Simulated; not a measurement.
Input of a run:

input.yaml

```yaml
crystal:
  lattice:
    - [0.0, 3.01, 3.01]
    - [3.01, 0.0, 3.01]
    - [3.01, 3.01, 0.0]
  atoms:
    - { symbol: Sn, position: [0.0, 0.0, 0.0] }
    - { symbol: Se, position: [0.5, 0.5, 0.5] }
kpoints:
  mp_grid: { grid: [8, 8, 8] }
  band_path:
    path:
      - [0.0, 0.0, 0.0]
      - [0.5, 0.0, 0.5]
      - [0.5, 0.25, 0.75]
      - [0.375, 0.375, 0.75]
      - [0.0, 0.0, 0.0]
      - [0.5, 0.5, 0.5]
      - [0.625, 0.25, 0.625]
      - [0.5, 0.25, 0.75]
    npoints: 6
scf:
  occupations: { method: fermi_dirac, width: 0.05 }
hamiltonian:
  xc: r2scan
  pseudopotentials: { kind: all_electron, lapw: { basis_error: 0.001 } }
output:
  forces: true
  stress: true
  eigenvalues: true
```

Potentials or basis: all-electron LAPW, scalar-relativistic.

Run with:

```sh
$ dft run input.yaml --threads 1 --pin off --max-ram 3072MiB --backend cpu --events-out ev --progress --plain --runs-dir out
```

Question: Estimate the band gap on the k mesh.

Answer: 0.46 eV, direct.

Question: Estimate the band gap along the path.

Answer: 0.29 eV, indirect (least direct gap 0.44 eV).

Question: What does it give for the pressure?

Answer: -0.1 GPa.

Levels at the corners of the path, in eV from the valence-band top:
```csv
point,band 20,band 21,band 22,band 23,band 24,band 25,band 26,band 27
Γ,-5.25,-2.64,-2.64,-2.64,4.35,4.35,4.35,6.04
X,-6.35,-5.95,-4.11,-4.11,3.11,5.46,5.46,6.15
W,-7.36,-5.18,-5.18,-1.12,1.44,4.87,4.87,7.43
K,-7.47,-5.54,-3.61,-2.78,3.28,3.58,5.44,5.47
Γ,-5.25,-2.64,-2.64,-2.64,4.35,4.35,4.35,6.04
L,-8.57,-2.38,-2.38,0.00,0.46,1.13,1.13,8.56
U,-7.47,-5.54,-3.61,-2.78,3.28,3.58,5.44,5.47
W,-7.36,-5.18,-5.18,-1.12,1.44,4.87,4.87,7.43
```

Caveat: spin-orbit coupling is left out, which moves the levels of the heavy elements; the mesh misses the band edges, which the band path finds closer together.

Cost: the r2SCAN band structure behind this (2 atoms in its input) took 10 s of wall time on one thread of Arm Neoverse V2, with a peak memory of 0.34 GiB. The host was shared, so the time is rough. The program was a development build.
